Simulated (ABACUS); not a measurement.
## Al: equation of state with r2SCAN

Al:

```
Al
1.0
     0.00000    2.02481    2.02481
     2.02481    0.00000    2.02481
     2.02481    2.02481    0.00000
Al
1
Direct
  0.00000 0.00000 0.00000
```

| Item | Value |
| --- | --- |
| Program | ABACUS 3.10.1 |
| Task | equation of state |
| Functional | r2SCAN |
| Potentials or basis | SG15 ONCV 1.2 PBE |
| Cutoff | 939 eV |
| Density cutoff | 3755 eV |
| Basis | plane waves |
| k mesh | 7 × 7 × 7 |
| Occupations | fermi-dirac, width 0.05 eV |
| Spin | no spin polarisation |

* Equilibrium volume: 15.63 Å³/atom (rough: see the caveat)
* Bulk modulus: 109 GPa (rough)

Energy against volume, from the lowest point:
| volume (Å³/atom) | energy (meV/atom) |
| --- | --- |
| 15.607 | 0.00 |
| 16.271 | 8.16 |
| 16.935 | 31.50 |
| 17.599 | 66.69 |

All runs of the series together: 17 s on 4 threads of Intel(R) Xeon(R) Platinum 8488C (Sapphire Rapids), on a shared host.

Caveat: the k mesh is coarse (spacing up to 0.38 Å⁻¹), so the values aren't converged; the minimum lies near or beyond the end of the volumes run; the potentials were made for another functional, which shifts forces and pressure.
